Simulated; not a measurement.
# YC2: do energies and stresses tell the same story?

These are results of DFT r2SCAN, scalar-relativistic, plane waves, PAW, not measurements.

Cutoff 500 eV; k points 16×16×16 on the computed 3-atom cell (Γ-centred); Gaussian smearing, width 0.10 eV; no spin polarisation.

Relaxed cell: I4/mmm, a = 3.675 Å, b = 3.675 Å, c = 6.186 Å, α = 90.00°, β = 90.00°, γ = 90.00°, 3 atoms in the primitive cell. Whether it is the stable form of this composition wasn't checked.

Energies at zero smearing and pressures from the stress tensor, at volumes with shape and atoms relaxed:
```csv
V (Å³/atom),E − E(first) (meV/atom),P (GPa)
12.255,0.00,19.29
12.673,-42.17,13.23
13.090,-69.76,8.09
13.508,-84.95,3.72
13.926,-89.63,0.01
14.344,-85.40,-3.14
14.761,-73.62,-5.80
15.318,-48.21,-8.70
```

**Question.** Check P = −dE/dV between neighbouring volumes, and get the bulk modulus from the pressures alone.

**Answer.** With 1 eV/Å³ = 160.2 GPa:
```tsv
middle V (Å³/atom)	−ΔE/ΔV (GPa)	mean P (GPa)
12.464	16.173	16.263
12.881	10.579	10.659
13.299	5.828	5.901
13.717	1.795	1.862
14.135	-1.625	-1.566
14.553	-4.515	-4.469
15.040	-7.310	-7.251
```

The two differ by 0.09 GPa at most. The mean of two end pressures misses the average over a step by about ΔV² P″/12, up to 0.08 GPa here; with that taken off 0.02 GPa remains. Around V = 13.926 Å³/atom, the two neighbours give B = −V ΔP/ΔV = 13.926 × 6.86 / 0.836 = 114.3 GPa, against B0 = 113.4 GPa from the Birch–Murnaghan fit of the energies.

Wall-clock times with 3 atoms in the input, where recorded: r2SCAN single point, 81 s; r2SCAN fixed-volume relaxation (4 runs), 81 s to 1.8 min each; r2SCAN cell relaxation, 99 s. They ran on one thread of Arm Neoverse V2. Launch command: `dft run input.yaml --threads 1 --pin off --max-ram 2560MiB --backend cpu --events-out ev --progress --plain --runs-dir out`. This isn't a like-for-like benchmark. The hosts were shared, and the program was a development build.
